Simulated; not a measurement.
ZrB under changes of volume

One of the cells (12.568 Å³/atom); the others are scaled copies at fixed shape and fractional positions:

```
Zr B
1.0
     0.00000    2.32500    2.32500
     2.32500    0.00000    2.32500
     2.32500    2.32500    0.00000
Zr B
1 1
Direct
  0.00000 0.00000 0.00000
  0.50000 0.50000 0.50000
```

```yaml
Program: an electronic-structure code
Functional: r2SCAN
Potentials_or_basis: all-electron LAPW, scalar-relativistic
Cutoff: 245 eV (chosen from the basis error)
Basis_error_allowed: 0.001 eV/atom
k_mesh: 10 × 10 × 10
Occupations: fermi-dirac, width 0.05 eV
Spin: no spin polarisation
```

```tsv
volume (Å³/atom)	energy over the lowest point (meV/atom)	pressure (GPa)
11.814	350.15	56.4
12.065	267.46	49.2
12.317	195.63	42.6
12.568	?	?
12.819	81.01	30.9
13.071	36.67	25.8
13.322	0.00	21.1
```

**Question.** What does the run at 12.568 Å³/atom give?

**Answer.** Energy over the lowest point 133.76 meV/atom; pressure 36.5 GPa.

Worked out: A Birch-Murnaghan fit of order 3 (a polynomial in V^(-2/3)) to the other rows has no minimum within the range. It gives 133.76 meV/atom at 12.568 Å³/atom, against the run's 133.76, and -dE/dV = 36.4 GPa, against 36.5.

Energies are extrapolated to zero smearing.

The runs don't all hold the same shells in valence.

Cost: 7 timed runs behind this (r2SCAN single point; inputs of 2 atoms) needed 5.7 to 6.4 s of wall time each (median 6.2 s), on one thread of Intel Xeon Platinum 8488C (Sapphire Rapids). Launch command: `dft run input.yaml --threads 1 --pin off --max-ram 3072MiB --backend cpu --events-out ev --progress --plain --runs-dir out`. The hosts were shared, and the program was a development build.
